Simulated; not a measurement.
# Cs2InAgBr6: the cell at several levels of theory

One table from this session's results is given with a row withheld; the runs are named, their logs left out.

Program: an electronic-structure code. PAW datasets, plane waves, zero pressure. No spin polarisation and no zero-point or thermal motion.

## The cell

It is cubic, Fm-3m (No. 225); conventional cell a = 11.224 Å, 35.35 Å³ an atom. Cs has 12 Br at 3.97 Å; In has 6 Br at 2.74 Å; Ag has 6 Br at 2.87 Å; Br has 1 In at 2.74 Å and 1 Ag at 2.87 Å and 4 Cs at 3.97 Å.

Structure file:

```cif
data_structure
_symmetry_space_group_name_H-M 'P 1'
_symmetry_Int_Tables_number 1
_cell_length_a 7.9366
_cell_length_b 7.9366
_cell_length_c 7.9366
_cell_angle_alpha 60.000
_cell_angle_beta 60.000
_cell_angle_gamma 60.000
_cell_volume 353.49
loop_
_atom_site_label
_atom_site_type_symbol
_atom_site_fract_x
_atom_site_fract_y
_atom_site_fract_z
_atom_site_occupancy
Cs1 Cs 0.75000 0.75000 0.75000 1
Cs2 Cs 0.25000 0.25000 0.25000 1
In1 In 0.00000 0.00000 0.00000 1
Ag1 Ag 0.50000 0.50000 0.50000 1
Br1 Br 0.75599 0.24400 0.24400 1
Br2 Br 0.24400 0.24400 0.75599 1
Br3 Br 0.24400 0.75599 0.75599 1
Br4 Br 0.24400 0.75599 0.24400 1
Br5 Br 0.75599 0.24400 0.75599 1
Br6 Br 0.75599 0.75599 0.24400 1
```

Set-up of the first run:

File input.yaml:

```yaml
crystal:
  lattice:
    - [0.0, 5.611998, 5.611998]
    - [5.611998, 0.0, 5.611998]
    - [5.611998, 5.611998, 0.0]
  atoms:
    - { symbol: Cs, position: [0.75, 0.75, 0.75] }
    - { symbol: Cs, position: [0.25, 0.25, 0.25] }
    - { symbol: In, position: [0.0, 0.0, 0.0] }
    - { symbol: Ag, position: [0.5, 0.5, 0.5] }
    - { symbol: Br, position: [0.755995, 0.244005, 0.244005] }
    - { symbol: Br, position: [0.244005, 0.244005, 0.755995] }
    - { symbol: Br, position: [0.244005, 0.755995, 0.755995] }
    - { symbol: Br, position: [0.244005, 0.755995, 0.244005] }
    - { symbol: Br, position: [0.755995, 0.244005, 0.755995] }
    - { symbol: Br, position: [0.755995, 0.755995, 0.244005] }
kpoints:
  mp_grid: { grid: [4, 4, 4] }
hamiltonian:
  xc: pbe
scf:
  occupations: { method: fermi_dirac, width: 0.02 }
relax:
  f_tol: 0.005
  cell: {}
```

Run with:

```sh
dft run input.yaml --threads 8 --pin off --max-ram 20275MiB --backend cpu --events-out ev --progress --plain --runs-dir out
```

Steps of the session up to this table: Relaxation with PBE; Relaxation with r2SCAN; PBEsol: cell and atoms; LDA: cell and atoms.

One table of the session follows, with a row left open; its other results are not shown here.

| level | a (Å) | volume (Å³/atom) |
| --- | --- | --- |
| PBE | 11.217 | 35.287 |
| r2SCAN | 11.067 | 33.891 |
| PBEsol | 10.914 | 32.496 |
| LDA | ? | ? |

Q: Estimate the row for LDA from the others.

**Answer.** a (Å): 10.723; volume (Å³/atom): 30.824. In the column «a (Å)» it is the lowest.

What this shows: From the start to the first minimum the volume moved by -0.2 %. LDA gives the smallest cell and PBE the largest; they differ by 14.5 % in volume, a mean of 4.6 % in length.

Wall-clock times with 10 atoms in the input: PBE relaxation, 2.6 s; PBEsol relaxation, 4.7 s; LDA relaxation, 5.5 s; r2SCAN relaxation, 8.7 s. They ran on 8 threads of AMD EPYC 9R45 (Zen 5). The times give a sense of scale, and aren't a controlled comparison. The hosts were shared, and the program was a development build.
